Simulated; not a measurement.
## TaSi2: a prediction, then the measurements

Computed with DFT PBE, scalar-relativistic, plane waves, PAW.

Plane waves to 420 eV, a k mesh through Γ of 6×6×6 on the computed 9-atom cell and Gaussian smearing (0.10 eV); no spin polarisation.

Relaxed structure:

Space group P6_222 (No. 180). a = 4.806 Å, b = 4.806 Å, c = 6.597 Å, α = 90.00°, β = 90.00°, γ = 120.00°
| atom | site | symmetry | x | y | z |
| --- | --- | --- | --- | --- | --- |
| Ta | 3d | 222 | 0.5000 | 0.0000 | 0.5000 |
| Si | 6j | ..2 | 0.1589 | 0.3178 | 0.5000 |

- Space group: P6_222 (No. 180)
- Volume per atom: 14.66 Å³
- Formation energy from the elements' standard states (uncorrected): -0.478 eV/atom
- Kohn–Sham band gap: none (metal)
- Density of states at the Fermi level: 3.5 states/eV per cell
- Orbital (Löwdin) character within 0.5 eV of the Fermi level: Ta 5d 68 %, Si 3p 23 %, unprojected 5 %
- Bulk modulus: 181 GPa
- Its pressure derivative: 4.4
- Bader charge by site (e): Ta (3 in the cell) 0.87, Si (6 in the cell) -0.44

Spin-orbit coupling is left out, which matters for the bands of heavy elements.

**Against measurements.**

Against the measured lattice constant a of TaSi2, 4.782 Å (a printed reference work (data compilation, original work of 1941)), the calculated 4.806 Å is off by +0.5 %. A measured lattice constant c of TaSi2 is 6.565 Å (a printed reference work (data compilation, original work of 1941)); the calculated 6.597 Å exceeds it by 0.5 %. The calculation is for 0 K without zero-point motion.

The cell was found by a structure search, and a cell as deposited in COD relaxes into it. Löwdin shares on free-atom orbitals overweight diffuse shells.

Wall-clock times with 9 atoms in the input, where recorded: PBE cell relaxation (4 runs), 8.2 to 21 s each; PBE single point, 2 min. They ran on one thread of AMD EPYC 9R45 (Zen 5). Launch command: `dft run input.yaml --threads 1 --pin off --max-ram 2560MiB --backend cpu --events-out ev --progress --plain --runs-dir out`. The times give a sense of scale, and aren't a controlled comparison. The hosts were shared, so the times are rough. The program was a development build.
